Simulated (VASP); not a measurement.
## Rb₂PtC₂ (database structure), PBE single-point calculation: VASP's output and the unnamed code's

POSCAR

```
Rb Pt C
 1.0000000000000000
     5.3875837249637106    0.0000000000284686   -0.0000000000000000
    -2.6937918625065098    4.6657843708199334    0.0000000000000000
    -0.0000000000000000    0.0000000000000000    5.2207536426820411
 Rb  Pt  C
   2   1   2
Cartesian
 -0.0000000000164370  3.1105229138894459  1.4624331827292678
  2.6937918624736379  1.5552614569589567  3.7583204599527744
  0.0000000000000000 -0.0000000000000000  0.0000000000000000
 -0.0000000000000000  0.0000000000000000  3.2423544869042082
 -0.0000000000000000  0.0000000000000000  1.9783991557778335
```

VASP ran with the recommended PBE PAW datasets (36 valence electrons in the cell).

From OUTCAR

```
k-points           NKPTS =     34   k-points in BZ     NKDIM =     34   number of bands    NBANDS=     26

   NELECT =      36.0000    total number of electrons

   dimension x,y,z NGX =    40 NGY =   40 NGZ =   40
   dimension x,y,z NGXF=    80 NGYF=   80 NGZF=   80

  energy-cutoff  :      520.00
  volume of cell :      131.24
      direct lattice vectors                 reciprocal lattice vectors
     5.387583725  0.000000000  0.000000000     0.185611965  0.107163118  0.000000000
    -2.693791863  4.665784371  0.000000000    -0.000000000  0.214326236  0.000000000
     0.000000000  0.000000000  5.220753643     0.000000000  0.000000000  0.191543227

 k-points in reciprocal lattice and weights: KPOINTS created by Atomic Simulation Env
   0.00000000  0.00000000  0.00000000       0.005
   0.16666667  0.00000000  0.00000000       0.028
   0.33333333  0.00000000  0.00000000       0.028
   0.50000000  0.00000000  0.00000000       0.014
   0.16666667  0.16666667  0.00000000       0.028
   0.33333333  0.16666667  0.00000000       0.056
   0.33333333  0.33333333  0.00000000       0.009
   0.00000000  0.00000000  0.16666667       0.009
   ...

 E-fermi :   2.3039

 k-point     1 :       0.0000    0.0000    0.0000
  band No.  band energies     occupation
      1     -25.3671      2.00000
      2     -25.2871      2.00000
      3     -11.8587      2.00000
      4      -9.6962      2.00000
      5      -9.5732      2.00000
      6      -9.5732      2.00000
      7      -9.3462      2.00000
      8      -9.3208      2.00000
      9      -9.3208      2.00000
     10      -4.5134      2.00000
     11      -3.4868      2.00000
     12      -1.0643      2.00000
     13      -1.0643      2.00000
     14      -0.6619      2.00000
     15      -0.6619      2.00000
     16      -0.4378      2.00000
     17       0.4154      2.00000
     18       0.4154      2.00000
     19       5.1780      0.00000
     20       5.2655      0.00000
     21       6.5168      0.00000
     22       6.5168      0.00000
     23       6.8735      0.00000
     24       6.8735      0.00000
     25       7.6772      0.00000
     26       7.6772      0.00000

 k-point     2 :       0.1667    0.0000    0.0000
  band No.  band energies     occupation
      1     -25.3619      2.00000
      2     -25.2915      2.00000
      3     -11.8817      2.00000
      4      -9.6823      2.00000
      5      -9.5948      2.00000
      6      -9.5778      2.00000
      7      -9.3624      2.00000
      8      -9.3066      2.00000
      9      -9.3023      2.00000
     10      -4.5011      2.00000
     11      -3.4561      2.00000
     12      -1.1852      2.00000
     13      -1.0266      2.00000
     14      -0.6719      2.00000
     15      -0.6447      2.00000
     16      -0.1960      2.00000
     17       0.4016      2.00000
     18       0.4284      2.00000
     19       4.5948      0.00000
     20       5.1879      0.00000
     21       6.1683      0.00000
     22       6.8552      0.00000
     23       7.0299      0.00000
     24       7.2833      0.00000
     25       7.7059      0.00000
     26       8.1857      0.00000

 k-point     3 :       0.3333    0.0000    0.0000
  band No.  band energies     occupation
      1     -25.3488      2.00000
      2     -25.3031      2.00000
      3     -11.9289      2.00000
      4      -9.6508      2.00000
      5      -9.6322      2.00000
      6      -9.5369      2.00000
      7      -9.3975      2.00000
      8      -9.3172      2.00000
      9      -9.2838      2.00000
     10      -4.4782      2.00000
     11      -3.3935      2.00000
     12      -1.2597      2.00000
     13      -0.9476      2.00000
     14      -0.6926      2.00000
     15      -0.6103      2.00000
     16       0.1195      2.00000
     17       0.3621      2.00000
     18       0.4507      2.00000
     19       3.9949      0.00000
     20       5.0547      0.00000
     21       5.7918      0.00000
     22       7.0346      0.00000
     23       7.3691      0.00000
     24       7.4758      0.00000
     25       7.5976      0.00000
     26       8.2654      0.00000

 ...

  Total        0.7067417      0.7067417      1.5362736     -0.0000000     -0.0000000     -0.0000000
  in kB        8.6281840      8.6281840     18.7554393     -0.0000000     -0.0000000     -0.0000000
  external PRESSURE =      12.0039358 kB  Pullay stress =       0.0000000 kB

 POSITION                                       TOTAL-FORCE (eV/Angst)
 -----------------------------------------------------------------------------------
     -0.00000      3.11052      1.46243         0.000000     -0.000000     -0.023177
      2.69379      1.55526      3.75832         0.000000     -0.000000      0.023177
      0.00000      0.00000      0.00000         0.000000     -0.000000     -0.000000
      0.00000      0.00000      3.24235        -0.000000     -0.000000      0.719076
      0.00000      0.00000      1.97840         0.000000      0.000000     -0.719076
 -----------------------------------------------------------------------------------
    total drift:                               -0.000000      0.000000     -0.000000

  FREE ENERGIE OF THE ION-ELECTRON SYSTEM (eV)
  ---------------------------------------------------
  free  energy   TOTEN  =       -26.7697709774 eV

  energy  without entropy=      -26.7697709774  energy(sigma->0) =      -26.76977098
```

Each program uses its own PAW datasets. VASP's cell holds 36 valence electrons and the unnamed code's 44. The unnamed code's stress includes a Pulay correction; VASP's doesn't.

Q: What does the unnamed code give for the same cell and level of theory?

A: gap between bands v and c 1.14 eV; least direct gap 1.14 eV; pressure 1.2 GPa; largest force 0.64 eV/Å.

The unnamed code printed

```
SCF 1 converged in 6 iterations: F = -19559.947977 eV  dr2 = 9.31e-8
  greatest PAW one-centre occupation: 1.000 electrons in one spin orbital (limit 2), on the Pt atom at site 2 (counted from 0), in its partial waves of l = 0
NSCF: frozen V_eff on 7 k-points
SCF converged after 6 iterations
Free energy (F): -19559.947977 eV
Harris-Foulkes:  -19559.947977 eV  (|F-HF|=1.07e-7)
Internal energy: -19559.947977 eV  (E = F + TS)
E sigma→0 (E₀):  -19559.947977 eV
Fermi energy:    6.752930 eV
--- Per-component energies (eV) ---
  E_band       = -551.845326
  E_kinetic    = 1201.176849
  E_local      = -4615.487136  (includes V_loc(G=0)·N_el)
  E_nonlocal   = 601.361199
  E_hartree    = 1666.708823
  E_xc         = -619.307929
  E_vxc        = -695.671113  (∫ρ·V_xc dr)
  E_paw        = -14888.457492  (= ΣΔE_a)
  E_vpaw       = -376.650997  (= ΣTr[D̂ρ^β])
  E_aug_tail   = 0.000214  (compensation charges beyond the density's cutoff)
  E_ewald      = -2905.942507
  E_smearing   = -0.000000  (= −TS)
  E_closure    = -0.000000  (closes the sum)
  Σ components = -19559.947977   (vs F -19559.947977, Δ=0.00e0)
--- Forces (eV/Å), atoms counted from 1 ---
  atom   1  Rb    -0.00000000     0.00000000    -0.02147981
  atom   2  Rb    -0.00000000     0.00000000     0.02147981
  atom   3  Pt     0.00000000     0.00000000     0.00000000
  atom   4  C      0.00000000     0.00000000     0.63587589
  atom   5  C     -0.00000000     0.00000000    -0.63587589
  max |Σ_I F_I| component: 9.83e-18 eV/Å
--- Stress (GPa, compression-positive) ---
        0.842366      -0.000000       0.000000
        0.000000       0.842366       0.000000
        0.000000       0.000000       1.798849
  P = ⅓ Tr σ = 1.1612 GPa (11.612 kbar)
--- Band table (eV; the first three rows and the last of 34) ---
  k-point 0: bands = ["-90.9059", "-45.5612", "-44.9559", "-44.9559", "-20.9928", "-20.9128", "-7.4682", "-5.3180", "-5.1980", "-5.1980", "-4.9680", "-4.9454", "-4.9454", "-0.1474", "0.9014", "3.3154", "3.3154", "3.7061", "3.7061", "3.9408", "4.7716", "4.7716", "9.5542", "9.6396", "10.8801", "10.8801", "11.2464"]
  k-point 1: bands = ["-90.9059", "-45.5612", "-44.9558", "-44.9558", "-20.9887", "-20.9164", "-7.4213", "-5.3039", "-5.1832", "-5.1832", "-5.0012", "-4.9594", "-4.9594", "-0.9504", "1.8555", "2.7840", "2.7840", "4.0045", "4.4564", "4.4564", "4.7719", "4.7719", "9.4638", "9.8509", "9.8509", "10.0498", "11.8604"]
  k-point 2: bands = ["-90.9059", "-45.5612", "-44.9558", "-44.9558", "-20.9791", "-20.9254", "-7.3215", "-5.2583", "-5.1456", "-5.1456", "-5.0837", "-4.9954", "-4.9954", "-1.7682", "2.3578", "2.3578", "3.0237", "4.1276", "4.7594", "4.7594", "5.4923", "5.4923", "8.6915", "8.6915", "9.5234", "10.7979", "11.7256"]
  k-point 33: bands = ["-90.9059", "-45.5612", "-44.9559", "-44.9559", "-20.9501", "-20.9501", "-7.3565", "-5.3834", "-5.3834", "-5.0780", "-4.9996", "-4.9102", "-4.9102", "-1.9381", "2.2382", "2.2382", "3.7132", "4.5694", "4.7674", "4.7674", "6.1105", "6.1105", "7.7724", "7.7724", "10.6077", "10.6077", "11.3301"]
```

The PBE single point behind this (5 atoms in its input) took 1.8 min on one MPI rank of Intel Xeon Platinum 8488C. The command was `mpirun -np 1 vasp_std`. The host was shared with other jobs, which can slow a run.
